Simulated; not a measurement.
Runs of the program on Tl. It takes space group P6_3/mmc (No. 194, hexagonal). Conventional cell: a = 3.456 Å, b = 3.456 Å, c = 5.525 Å, α = 90.00°, β = 90.00°, γ = 120.00°. Around Tl (site symmetry -6m2) lie 12 Tl at 3.41 to 3.46 Å.

```tsv
task	level	cell	k mesh	cutoff (eV)	smearing	basis error allowed	pressure (GPa)
band structure	revPBE	as given	9 × 9 × 5	167	methfessel-paxton 0.2 eV	0.001 eV/atom	4.8
band structure	BLYP	as given	9 × 9 × 5	167	fermi-dirac 0.05 eV	0.001 eV/atom	7.2
relaxation of cell and atoms	LDA	relaxed	7 × 7 × 4	-	fermi-dirac 0.05 eV	0.001 eV/atom	0.0
band structure	LDA	as given	7 × 7 × 4	167	fermi-dirac 0.05 eV	0.001 eV/atom	-1.7
band structure	RPBE	as given	9 × 9 × 5	167	fermi-dirac 0.05 eV	0.001 eV/atom	5.4
band structure	r2SCAN	as given	9 × 9 × 5	167	fermi-dirac 0.05 eV	0.001 eV/atom	(a)
single point	LDA	as given	9 × 9 × 5	167	gaussian 0.1 eV	0.001 eV/atom	(b)
```

Alike in all rows: potentials or basis all-electron LAPW, scalar-relativistic; no spin polarisation.

Question: Estimate the missing entries.

Answer: (a) 2.1; (b) -1.5.

Caveats: the k mesh is thin for a metal, which can move the energy by tens of meV per atom (some runs).

Not every run made on this cell is shown here.

Time and hardware: 7 timed runs behind this (inputs of 2 atoms) took 9.8 to 31 s of wall time each (median 18 s), on one thread of various Arm Neoverse and Intel Xeon processors. Of these: LDA single point, 9.8 s; LDA cell relaxation, 31 s. The times give a sense of scale, and aren't a controlled comparison. The hosts were shared, so the times are rough. The program was a development build.
